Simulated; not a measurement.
## How the vibrations of TaRu change with volume

These are results of DFT PBE, scalar-relativistic, plane waves, PAW, not measurements. Cutoff 420 eV, 14×14×12 k-points (Γ-centred), Fermi-Dirac smearing of 0.15 eV. No spin polarisation. Phonons by linear response, acoustic sum rule imposed.

Relaxed structure:
```xyz
2
Lattice="3.0610 0.0000 0.0000 0.0000 3.0610 0.0000 0.0000 0.0000 3.4172" Properties=species:S:1:pos:R:3 pbc="T T T"
Ta    1.5305    1.5305    1.7086
Ru    0.0000    0.0000    0.0000
```

In a metal, frequencies depend on the k mesh and the smearing, soft modes most. Spin–orbit coupling is left out, which can shift energies with elements as heavy as these.

Cells at 0.98 and 1.02 times the equilibrium volume were relaxed in shape and atoms as far as symmetry leaves them free; γ = −d ln ν / d ln V, modes matched by rank.

(1) Give the optical frequencies at Γ (cm⁻¹) at the three volumes and the mode Grüneisen parameters.

(2) What pressures hold the two strained cells, and what bulk modulus follows?

Results:

(1)
```
0.98 V    V  1.02 V     γ  degeneracy
   153  143     133  3.52           1
   154  145     136  3.10           2
```

(2) 5.30 GPa at 0.98 V and -4.76 GPa at 1.02 V, so B = −dP/d ln V ≈ 252 GPa.

Wall-clock times, where recorded: PBE fixed-volume relaxation (2 runs, 2 atoms), 36 s each; PBE cell relaxation (2 atoms), 51 s; PBE phonon run (3 runs), 89 s to 1.9 min each. They ran on one thread of Arm Neoverse V2. The times give a sense of scale, and aren't a controlled comparison. The hosts were shared, and the program was a development build.
